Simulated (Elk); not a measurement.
TlI:

```
Tl I
1.0
     4.19800    0.00000    0.00000
     0.00000    4.19800    0.00000
     0.00000    0.00000    4.19800
Tl I
1 1
Cartesian
  0.0000 0.0000 0.0000
  2.0990 2.0990 2.0990
```

Base run:

* Program: Elk 11.2.3 (patched build)
* Functional: PBEsol
* Potentials or basis: APW+lo
* rgkmax: 8
* k mesh: 6 × 6 × 6
* Occupations: fermi-dirac, width 0.05 eV
* Spin: no spin polarisation

Its results: band gap on the k mesh 1.51 eV, indirect (least direct gap 1.86 eV).

Question: The run is repeated on the same cell with these changes: functional from PBEsol to TB-mBJ. What comes out?

Answer: Band gap on the k mesh 2.32 eV, indirect (least direct gap 2.72 eV).

Caveats: spin-orbit coupling is left out, which as a rule narrows the gap of such compounds by several tenths of an eV; some core charge leaks from the spheres; this is a model potential without an energy functional, so only levels have meaning (some runs).

Wall times with 2 atoms in the input: PBEsol band structure, 13 s; TB-mBJ band structure, 1.7 min. They ran on 2 threads of Arm Neoverse V2. Launch command: `OMP_NUM_THREADS=2 elk`. This isn't a like-for-like benchmark. The hosts were shared, so the times are rough.
